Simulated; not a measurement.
The system is TiNCl.

```xyz
6
Lattice="3.2580 0.0000 0.0000 0.0000 3.9370 0.0000 0.0000 0.0000 7.8030" Properties=species:S:1:pos:R:3 pbc="T T T"
Ti    1.6290    0.0000    7.0227
Ti    0.0000    1.9685    0.7803
Cl    0.0000    0.0000    5.2280
Cl    1.6290    1.9685    2.5750
N     0.0000    0.0000    0.3901
N     1.6290    1.9685    7.4128
```

Base run:

```yaml
Program: an electronic-structure code
Functional: PBE0
Potentials_or_basis: built-in PAW
Cutoff: 420 eV
Density_cutoff: 1680 eV
k_mesh: 6 × 6 × 4
Occupations: fermi-dirac, width 0.05 eV
Spin: no spin polarisation
```

Its results: band gap on the k mesh 2.29 eV, direct; largest force 0.736 eV/Å.

The run is repeated on the same cell with these changes: functional from PBE0 to PBEsol; k mesh from 6 × 6 × 4 to 8 × 7 × 4. What comes out?

Band gap on the k mesh 0.56 eV, direct; largest force 0.675 eV/Å.

Several settings changed at once, so the effect can't be laid on one alone.

Caveats: the PAW data sets come from PBE, with cores solved anew for the run's functional, which leaves a small shift of forces and pressure.

Not every run made on this cell is shown here.

Wall times with 6 atoms in the input: PBEsol band structure, 35 s on 2 threads of Intel Xeon at 2.5 GHz (Skylake/Cascade Lake); PBE0 band structure, 2.5 min on one NVIDIA H100 GPU, with 2 threads of AMD EPYC 7R13 (Zen 3). This isn't a like-for-like benchmark. The hosts were shared, and the program was a development build.
